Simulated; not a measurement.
Runs of the program on GaN. Symmetry: P6_3mc, No. 186, hexagonal system. The conventional cell has a = 3.180 Å, b = 3.180 Å, c = 5.166 Å, α = 90.00°, β = 90.00°, γ = 120.00°. Ga (site symmetry 3m) is surrounded by 4 N at 1.94 to 1.95 Å. N (site symmetry 3m) has 4 Ga at 1.94 to 1.95 Å as nearest neighbours.

```csv
task,level,cutoff (eV),gap on the mesh (eV),pressure (GPa),V0 of scaled cells (Å³/atom),B0 (GPa),largest force (eV/Å)
equation of state,PBEsol,-,-,-,11.37,(b),-
band structure,PBE,395,1.98,7.2,-,-,0.14
band structure,LDA,396,1.98,-4.3,-,-,0.13
equation of state,r2SCAN,-,-,-,11.38,(a),-
equation of state,LDA,-,-,-,11.06,(c),-
```

Alike in all rows: potentials or basis all-electron LAPW, scalar-relativistic; no spin polarisation; cell as given; k mesh 10 × 10 × 5; smearing fermi-dirac 0.05 eV; basis error allowed 0.002 eV/atom.

Q: Estimate the missing entries.

A: (a) 196; (b) 189; (c) 202.

Caveats: the cell was scaled at fixed shape and fractional positions, which overstates the stiffness of a crystal with free parameters, most of all of layers and chains (some runs).

A k mesh can miss the band edges, and the runs leave out spin-orbit coupling on Ga.

Wall times with 4 atoms in the input: LDA band structure, 35 s; PBE band structure, 35 s; LDA equation of state, 2.5 min; PBEsol equation of state, 2.6 min; r2SCAN equation of state, 3.1 min. They ran on 2 threads of Arm Neoverse V1 or Arm Neoverse V2. Each time covers all that its run computed. The hosts were shared, and the program was a development build.
